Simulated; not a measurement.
## H5NO: field gradients at two levels of theory

Cell: a Materials Project structure (computed, not necessarily an observed phase).

```
H N O
1.0
     4.90212    0.00000    0.00000
     0.00000    6.00245    0.00000
     0.00000    0.00000    8.76703
H N O
20 4 4
Direct
  0.87414 0.70952 0.49610
  0.74245 0.69899 0.33078
  0.41920 0.40480 0.37122
  0.74209 0.31271 0.57098
  0.08467 0.41224 0.36689
  0.62586 0.29047 0.99610
  0.41534 0.58776 0.86689
  0.75791 0.68729 0.07098
  0.08080 0.59520 0.87122
  0.75755 0.30101 0.83078
  0.37415 0.79048 0.50390
  0.24245 0.80101 0.66922
  0.91920 0.09520 0.62878
  0.24209 0.18729 0.42902
  0.58466 0.08776 0.63311
  0.12585 0.20952 0.00390
  0.25755 0.19899 0.16922
  0.58080 0.90480 0.12878
  0.91534 0.91224 0.13311
  0.25791 0.81271 0.92902
  0.75030 0.81070 0.15175
  0.74970 0.18931 0.65175
  0.25030 0.68930 0.84825
  0.24970 0.31069 0.34825
  0.72581 0.63534 0.43878
  0.77419 0.36466 0.93878
  0.22581 0.86466 0.56122
  0.27419 0.13534 0.06122
```

Sites (sets of like atoms) are named by element and the number of their first atom in this list.

First run. The numbers come from a DFT calculation (PBE, plane waves and PAW, scalar-relativistic, 420 eV cutoff, Γ-centred 4×4×3 k-points, Fermi–Dirac smearing 0.02 eV).

```csv
site,atom,V_zz (10²¹ V/m²),η
H1,1,3.45,0.09
H2,2,2.15,0.17
H3,3,3.37,0.11
H4,4,3.37,0.11
N,21,-6.76,0.02
O,25,-11.57,0.98
```

Second run. The same atoms and settings, except that the functional is r2SCAN and the cutoff is 500 eV.

Question: What does the second run give?

Answer: 

```csv
site,atom,V_zz,η,change of V_zz
H1,1,3.37,0.09,-0.08
H2,2,2.04,0.18,-0.11
H3,3,3.32,0.12,-0.05
H4,4,3.31,0.11,-0.06
N,21,-6.99,0.03,-0.23
O,25,-12.10,0.97,-0.53
```

The largest change of V_zz is on O, from -11.57 to -12.10. In per cent, |V_zz| changes by -5 to -2 on H, +3 on N, +5 on O (all sites that start above 0.5).

The lattice is static: at room temperature NH₃ and water may turn and average the couplings of their hydrogen.
For the first run: The largest force is 0.3 eV/Å, so the atoms aren't at the calculated equilibrium and relaxing them would move these values.
For the second run: The largest force is 0.7 eV/Å, so the atoms aren't at the calculated equilibrium and relaxing them would move these values.

Of two timed runs behind this (inputs of 28 atoms), the shorter needed 29 s of wall time and the longer 48 s, on one thread of Intel Xeon Platinum 8259CL (Skylake/Cascade Lake). Launch command: `dft run input.yaml --threads 1 --pin off --max-ram 2560MiB --backend cpu --events-out ev --progress --plain --runs-dir out`. The hosts were shared, and the program was a development build.
